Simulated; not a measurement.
## Ni₃Ge: zone-centre modes under pressure

Ni₃Ge, Pm-3m, a = 3.580 Å. The structure is a Materials Project entry; whether it is the stable form wasn't checked. The program: PBE, PAW, 420 eV, Γ-centred 12×12×12 mesh on 4 atoms, Fermi-Dirac smearing 0.15 eV; no spin polarisation. Cell and atoms are relaxed at each pressure with the symmetry kept; optical modes at Γ by linear response, in cm⁻¹, matched by rank (the highest 3 distinct ones).

```tsv
P (GPa)	V (Å³/atom)	ω1	ω2	ω3
0	11.475	161.0	180.4	278.4
2	11.356	165.2	185.0	285.0
6	11.139	?	?	?
```

Problem. Get each mode's Grüneisen parameter γ = −d ln ω/d ln V from the other rows and predict the missing frequencies.

Solution. ln(V/V0) = 0.0000, -0.0104, -0.0297; a line through ln(ω/ω0) of the 2 known rows gives ω1: γ = 2.476, predicted 173.3, computed 172.9; ω2: γ = 2.421, predicted 193.8, computed 193.8; ω3: γ = 2.253, predicted 297.7, computed 297.3. The worst miss is 0.2 %, or 3 % of the shift under pressure, so a constant γ serves at that level. In a metal these frequencies hang on the mesh and smearing.

Spin polarisation was left out, and a magnetic state may lie lower.

Timing: 3 timed runs behind this (PBE phonon) needed 2.2 to 2.3 min of wall time each, on 2 threads of Arm Neoverse V2. Launch command: `dft run input.yaml --threads 2 --pin off --max-ram 7168MiB --backend cpu --events-out ev --progress --plain --runs-dir out`. The hosts were shared, and the program was a development build.
